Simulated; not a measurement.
The calculation used an electronic-structure code, DFT PBE, scalar-relativistic, plane waves, PAW. Settings: cutoff 420 eV, Γ-centred meshes spaced at most about 0.3 Å⁻¹, and about 0.25 Å⁻¹ or finer for metals (2π included), Gaussian smearing. No spin polarisation.

Temperature and zero-point effects are left out.

Question: Which of these relaxed structures of Al2Cu is the lowest in energy?
A.

Space group P4/mmm (No. 123). a = 4.134 Å, b = 4.134 Å, c = 2.869 Å, α = 90.00°, β = 90.00°, γ = 90.00°
| atom | site | symmetry | x | y | z |
| --- | --- | --- | --- | --- | --- |
| Al | 2e | mmm. | 0.5000 | 0.0000 | 0.5000 |
| Cu | 1a | 4/mmm | 0.0000 | 0.0000 | 0.0000 |

B.

Space group P6/mmm (No. 191). a = 4.518 Å, b = 4.518 Å, c = 2.663 Å, α = 90.00°, β = 90.00°, γ = 120.00°
| atom | site | symmetry | x | y | z |
| --- | --- | --- | --- | --- | --- |
| Al | 2d | -6m2 | 0.3333 | 0.6667 | 0.5000 |
| Cu | 1a | 6/mmm | 0.0000 | 0.0000 | 0.0000 |

C.

Space group Fm-3m (No. 225). a = 5.783 Å, b = 5.783 Å, c = 5.783 Å, α = 90.00°, β = 90.00°, γ = 90.00°
| atom | site | symmetry | x | y | z |
| --- | --- | --- | --- | --- | --- |
| Al | 8c | -43m | 0.2500 | 0.7500 | 0.7500 |
| Cu | 4b | m-3m | 0.5000 | 0.0000 | 0.0000 |

D.

Space group P-6m2 (No. 187). a = 2.795 Å, b = 2.795 Å, c = 13.050 Å, α = 90.00°, β = 90.00°, γ = 120.00°
| atom | site | symmetry | x | y | z |
| --- | --- | --- | --- | --- | --- |
| Al | 1a | -6m2 | 0.0000 | 0.0000 | 0.0000 |
| Al | 2h | 3m. | 0.3333 | 0.6667 | 0.8148 |
| Al | 1d | -6m2 | 0.3333 | 0.6667 | 0.5000 |
| Cu | 2g | 3m. | 0.0000 | 0.0000 | 0.6555 |

Answer: C. The next of these, D, lies 131 meV/atom higher. Forms: C fluorite type, Fm-3m; D P-6m2; A P4/mmm; B P6/mmm. Counting all near atoms (those within 1.25 times the shortest distance at each site; a plus sign parts nearer from farther groups): C has Al 4+6, Cu 8; D has Al 12, Cu 12; A has Al 4+6, Cu 8+2; B has Al 11, Cu 14. Origin: A, reached from a Materials Project cell; B and D, invented; C, reached from a Materials Project cell (its symmetry changed), among other starts.

The k mesh leaves some 4 meV/atom of noise in the energy of each metallic cell. Cells relaxed within their symmetry can be saddle points. Some types were kept out of the candidates beforehand, so the set may lack a known form.
